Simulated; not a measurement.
Runs of the program on AgPt3. The structure is cubic, space group Pm-3m (No. 221). The conventional cell has a = 3.900 Å, b = 3.900 Å, c = 3.900 Å, α = 90.00°, β = 90.00°, γ = 90.00°. Pt (site symmetry 4/mmm) has 8 Pt at 2.76 Å and 4 Ag at 2.76 Å as nearest neighbours. Ag (site symmetry m-3m) has 12 Pt at 2.76 Å as nearest neighbours.

```csv
level,cutoff (eV),gap on the mesh (eV),pressure (GPa)
r2SCAN0,500,none,(b)
PBEsol,420,none,(a)
HSE06,420,none,11.9
PBE0,420,none,12.3
LDA,420,none,2.0
```

Alike in all rows: task projected density of states; potentials or basis built-in PAW; no spin polarisation; cell as given; k mesh 4 × 4 × 4; smearing fermi-dirac 0.05 eV; the mesh is coarse, so values aren't converged.

**Question.** Fill in the values left out.

**Answer.** (a) 7.7; (b) 9.2.

Caveats: all runs use coarse meshes; the PAW data sets come from PBE, with cores solved anew for the run's functional, which leaves a small shift of forces and pressure; the density of states is complete only up to the lowest level of the last band computed; the thresholds are loose for stress (some runs).

A k mesh can miss the band edges, and the runs leave out spin-orbit coupling on Ag, Pt.

A gap of «none» marks a metal or a gap under the smearing width.

Timing: 5 timed runs behind this (inputs of 4 atoms) took 2.2 to 41 s of wall time each (median 21 s), on 2 threads of Arm Neoverse V2. Launch command: `dft run input.yaml --threads 2 --pin off --max-ram 5632MiB --backend cpu --events-out ev --progress --plain --runs-dir out`. The hosts were shared, and the program was a development build.
